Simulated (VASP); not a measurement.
A run of VASP 6.6.1 is set up as follows.

File INCAR:

```
SYSTEM = Ga2Cu
PREC = Accurate
ENCUT = 600
EDIFF = 1E-6
ISMEAR = 0
SIGMA = 0.1
LREAL = .FALSE.
LASPH = .TRUE.
NELM = 80
ALGO = Normal
ISIF = 3
LWAVE = .FALSE.
LCHARG = .FALSE.
GGA = PE
IBRION = 2
NSW = 100
EDIFFG = -0.005
```

KPOINTS

```
Automatic mesh
0
G
  14 14 8
  0 0 0
```

POSCAR

```
Ga2Cu
1.0
    2.8459158758      0.0000000000      0.0000000000
    0.0000000000      2.8459158758      0.0000000000
    0.0000000000      0.0000000000      5.8475388997
Ga Cu
2 1
Direct
    0.5000000000      0.5000000000      0.2837880582
    0.5000000000      0.5000000000      0.7162119418
    0.0000000000      0.0000000000      0.0000000000
```

Potentials or basis: VASP PAW PBE potentials, release 64 (Ga_d, Cu).

Launch:

```bash
$ cat potpaw_PBE.64/Ga_d/POTCAR potpaw_PBE.64/Cu/POTCAR > POTCAR
$ mpirun -np 1 vasp_std > vasp.out
```

(1) What does it give for the relaxed cell?

(2) What does it give for the relaxed volume?

(3) What does it give for the band gap on the k mesh?

Results:

(1) a = 2.860 Å, b = 2.860 Å, c = 5.863 Å, α = 90.00°, β = 90.00°, γ = 90.00°.

(2) 15.99 Å³/atom.

(3) none (metal or under the smearing width).

Time and hardware: the PBE cell relaxation behind this (3 atoms in its input) took 27 min of wall time on one MPI rank of AMD EPYC 7R43 (Zen 3). The host was shared with other jobs, which can slow a run.
